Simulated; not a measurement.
A run on AlNi that went wrong

The input below was meant for crystalline AlNi, with r2SCAN, plane waves and PAW. Its settings were carried over from an input for a code that works in rydberg.

```yaml
crystal:
  lattice:
    - [1.938694, -1.95319015, 0.0]
    - [1.938694, 1.95319015, 0.0]
    - [0.0, 0.0, 3.0994300413]
  atoms:
    - { symbol: Al, position: [0.0, 0.0, 0.0] }
    - { symbol: Ni, position: [0.5, 0.5, 0.5] }
basis:
  ecutwfc: 60
kpoints:
  mp_grid: { grid: [16, 16, 14] }
hamiltonian:
  xc: r2scan
scf:
  occupations: { method: gaussian, width: 0.1 }
  max_iter: 69
output:
  forces: true
  stress: true
  eigenvalues: true
```

Command:

```bash
dft run input.yaml --threads 1 --pin off --max-ram 2560MiB --backend cpu --events-out ev --progress --plain --runs-dir out
```

The program printed (HF is the Harris–Foulkes energy, dr2 the density residual in eV):

```text
Basis set: ecut = 60 eV, 27 PW (Γ), exchange–correlation on 32×32×32 points (64 copies of the dense FFT grid, shifted against one another)
Bands: 15, of which v1, the nominal top of the filled ones, is band 11 counted from 1 (10 counted from 0)
Symmetry: 8 space group operations
Space group: Cmmm (ITA 65), of the structure as read, at distance tolerance 2.9e-5 Å
k-points: 584 of 3584
PAW frozen core: Al, regenerated for the run's functional (the file was generated under x = pbe(κ = 0.804, μ = 0.2195), c = pbe(β = 0.0667))
PAW frozen core: Ni, regenerated for the run's functional (the file was generated under x = pbe(κ = 0.804, μ = 0.2195), c = pbe(β = 0.0667))
Initial density: superposition of atomic densities, corrected by the library's trained network
SCF iter   1: HF=-5962.740101 eV  Δρ=2.64e0  dr2=1.16e3  dr2_τ=9.52e0
SCF iter   2: HF=-4990.970813 eV  Δρ=2.47e-1  dr2=1.08e1  dr2_τ=5.69e-1
SCF iter   3: HF=-4984.803491 eV  Δρ=4.06e-2  dr2=2.50e-1  dr2_τ=1.06e-2
SCF iter   4: HF=-4984.792528 eV  Δρ=8.19e-3  dr2=2.20e-2  dr2_τ=6.75e-4
SCF iter   5: HF=-4984.786436 eV  Δρ=1.93e-3  dr2=8.79e-4  dr2_τ=3.42e-5
SCF iter   6: HF=-4984.786397 eV  Δρ=2.60e-4  dr2=7.55e-6  dr2_τ=1.71e-7
SCF iter   7: HF=-4984.786403 eV  Δρ=2.99e-5  dr2=3.27e-7  dr2_τ=3.88e-9
SCF iter   8: F=-4984.786403 eV  HF=-4984.786403 eV  Δρ=4.07e-6  dr2=6.15e-9  dr2_τ=3.36e-11
SCF 1 converged in 8 iterations: F = -4984.786403 eV  dr2 = 6.15e-9
SCF converged after 8 iterations
Free energy (F): -4984.786403 eV
E sigma→0 (E₀):  -4984.784738 eV
Entropy (-TS):   -0.003330 eV (-1.665 meV/atom)
Fermi energy:    31.111498 eV
--- Forces (eV/Å), atoms counted from 1 ---
  atom   1  Al     0.00000000     0.00000000     0.00000000
  atom   2  Ni    -0.00000000    -0.00000000     0.00000000
--- Stress (GPa, compression-positive) ---
    -7431.937697       0.000000       0.000000
        0.000000   -7438.028309      -0.000000
        0.000000      -0.000000   -7396.349022
  P = ⅓ Tr σ = -7422.1050 GPa (-74221.050 kbar)
```

Task: The run converged, but its numbers aren't those of the intended crystal and state. Why?

Result: The fault is a cutoff meant in rydberg typed as eV. A bare number is read in eV; 1 Ry is 13.606 eV. The cure is a cutoff in eV, here the recommended one.

Mended input, as a difference (which also takes the iteration limit of the reference run):

```diff
 basis:
-  ecutwfc: 60
+  ecutwfc: 500
 scf:
-  max_iter: 69
```

The mended run converges, with no gap, a pressure of 0.56 GPa. The faulty run's energy lay 701 eV per atom higher.

The mended run took 70 s on 1 thread of Intel(R) Xeon(R) Processor @ 2.50GHz (Skylake/Cascade Lake), with other jobs on the host, peak memory 0.57 GiB.